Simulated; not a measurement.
The system is SrCu2As2.

```
Sr As Cu
1.0
    -2.09277    2.09277    5.41093
     2.09277   -2.09277    5.41093
     2.09277    2.09277   -5.41093
Sr As Cu
1 2 2
Direct
  0.00000 0.00000 0.00000
  0.37027 0.37027 0.00000
  0.62973 0.62973 0.00000
  0.75000 0.25000 0.50000
  0.25000 0.75000 0.50000
```

The cell is a database's computed one.

| Property | Result |
| --- | --- |
| Program | unnamed code |
| Task | relaxation of cell and atoms |
| Functional | PBEsol |
| Dispersion | D4 |
| Potentials or basis | built-in PAW |
| Cutoff | 420 eV (not typed: the program's choice for these potentials) |
| k mesh | 9 × 9 × 9 |
| Occupations | fermi-dirac, width 0.05 eV |
| Spin | no spin polarisation |

At the start: volume 18.96 Å³/atom.

How do energy, volume and symmetry change on relaxing?

It ends after 5 steps and the volume is 17.96 Å³/atom (-5.3 %); space group I4/mmm (No. 139, to 0.05 Å).

Step by step:
| step | energy change (eV) | largest force (eV/Å) | volume (Å³) |
| --- | --- | --- | --- |
| 1 | 0.0000 | 0.0134 | 94.79 |
| 2 | -0.0622 | 0.2213 | 89.45 |
| 3 | -0.0667 | 0.0588 | 89.97 |
| 4 | -0.0672 | 0.0010 | 89.80 |
| 5 | -0.0658 | 0.0010 | 89.80 |

Final structure:
```
CELL_PARAMETERS angstrom
-2.05238 2.05238 5.32981
2.05238 -2.05238 5.32981
2.05238 2.05238 -5.32981
ATOMIC_POSITIONS crystal
Sr 0.00000 0.00000 0.00000
As 0.37227 0.37227 0.00000
As 0.62773 0.62773 0.00000
Cu 0.75000 0.25000 0.50000
Cu 0.25000 0.75000 0.50000
```

Caveat: the plane-wave basis is chosen anew once the cell has moved, so the energies of steps on either side of that aren't comparable; the PAW data sets come from PBE, with cores solved anew for the run's functional, which leaves a small shift of forces and pressure.

The PBEsol+D4 cell relaxation behind this (5 atoms in its input) took 39 s of wall time on 2 threads of Intel Xeon Platinum 8175M (Skylake/Cascade Lake), with a peak memory of 0.61 GiB. The command was `dft run input.yaml --threads 2 --pin off --max-ram 5632MiB --backend cpu --events-out ev --progress --plain --runs-dir out`. The host was shared, so the time is rough. The program was a development build.
